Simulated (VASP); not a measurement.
## TiAs: single point with PBE

Crystal: TiAs.

```
As Ti
1.0
     3.65000    0.00000    0.00000
    -1.82500    3.16099    0.00000
     0.00000    0.00000   12.30000
As Ti
4 4
Direct
  0.66667 0.33333 0.25000
  0.33333 0.66667 0.75000
  0.00000 0.00000 0.50000
  0.00000 0.00000 0.00000
  0.66667 0.33333 0.87500
  0.33333 0.66667 0.37500
  0.66667 0.33333 0.62500
  0.33333 0.66667 0.12500
```

| Item | Value |
| --- | --- |
| Program | VASP 6.6.1 |
| Task | single point |
| Functional | PBE |
| Potentials or basis | VASP PAW PBE potentials, release 64 (As, Ti_sv) |
| Cutoff | 520 eV |
| k mesh | 8 × 8 × 3 |
| Occupations | fermi-dirac, width 0.05 eV |
| Spin | no spin polarisation |

```
Pressure               : -1.2 GPa
Largest force          : 0.899 eV/Å
Band gap on the k mesh : none (metal or under the smearing width)
```

Forces on the atoms (eV/Å):
```
As   0.000  0.000  0.000
As   0.000  0.000  0.000
As   0.000  0.000  0.000
As   0.000  0.000  0.000
Ti   0.000  0.000  0.899
Ti   0.000  0.000  0.899
Ti   0.000  0.000 -0.899
Ti   0.000  0.000 -0.899
```

Stress tensor (GPa, compression positive):
```
-0.96  0.00  0.00
 0.00 -0.96  0.00
 0.00  0.00 -1.67
```

Levels at points of the mesh, in eV from the Fermi level:
| k point | band 30 | band 31 | band 32 | band 33 | band 34 | band 35 | band 36 | band 37 | band 38 | band 39 |
| --- | --- | --- | --- | --- | --- | --- | --- | --- | --- | --- |
| (0.00, 0.00, 0.00) | -1.01 | -0.26 | -0.26 | -0.21 | -0.21 | 0.25 | 0.25 | 0.44 | 0.44 | 0.48 |
| (0.50, 0.00, 0.00) | -2.40 | -2.36 | -1.63 | -1.44 | -0.58 | -0.19 | 0.72 | 0.89 | 1.03 | 1.14 |

It took 92 s on 1 thread of Intel(R) Xeon(R) Platinum 8488C (Sapphire Rapids), with other jobs on the host, peak memory 0.3 GiB.
